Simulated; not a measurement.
Level of theory: DFT PBE, scalar-relativistic, plane waves, PAW. Settings: cutoff 420 eV, Γ-centred meshes spaced at most about 0.3 Å⁻¹ (2π included), Gaussian smearing. No spin polarisation.

All energies are static (0 K, no zero-point motion).

Compare these two cells of ZrO₂, each relaxed at this level.

A. Space group P4_2/nmc (No. 137), tetragonal, a = 3.621 Å, c = 5.283 Å. Around Zr lie 4 O at 2.08 Å and 4 O at 2.43 Å; O is surrounded by 2 Zr at 2.08 Å, 2 Zr at 2.43 Å and 6 O at 2.63–2.64 Å.

B. Space group P2_1/c (No. 14), monoclinic, a = 5.190 Å, b = 5.242 Å, c = 5.378 Å, β = 99.7°. Around Zr lie 7 O at 2.06–2.30 Å; around O on its first site lie 4 Zr at 2.17–2.30 Å; O on its second site is surrounded by 3 Zr at 2.06–2.17 Å.

Question: Which is lower in energy, and by how much?

Answer: B is lower, by 37 meV/atom. A has the tetragonal zirconia type, space group P4_2/nmc (No. 137), 11.5 Å³/atom and a gap of 4.06 eV on its mesh; B has space group P2_1/c (No. 14), 12.0 Å³/atom and a gap of 3.65 eV. Counting O atoms around Zr (those within 1.25 times the shortest such distance or 1.15 times the sum of covalent radii; a plus sign parts nearer from farther groups), A has Zr 4+4 and B has Zr 7. The lower one is the more open, so pressure narrows the difference. Origin: A and B, each reached from a cell as deposited in COD, among other starts. Checks on A: phonons real on a 2×2×1 q mesh, imaginary between its points (to 49i cm⁻¹, which can come from the interpolation).

Kohn–Sham gaps at this level usually fall short of measured ones.

The monoclinic form lies 37 meV/atom below the tetragonal one, in line with baddeleyite being the stable form of zirconia at ambient conditions. The main reason is probably the size of Zr⁴⁺, which is rather small for the eightfold site of a fluorite-type lattice. The tetragonal distortion relieves this only in part: four oxygens move in to 2.08 Å, while the other four, at 2.43 Å, are weakly bound. The monoclinic structure instead gives Zr seven oxygens within 2.30 Å and lets half of the anions become three-coordinate, which suits the partly covalent Zr 4d–O 2p bonding at the cost of a more open packing.

The wider gap belongs to the less stable form, so gap size is no guide to stability here. The energy order is compatible with the tetragonal phase appearing on heating, where its higher vibrational entropy favours it. Nor does its greater density make it the expected high-pressure phase, since the orthorhombic polymorphs known to form under compression are not part of the comparison.
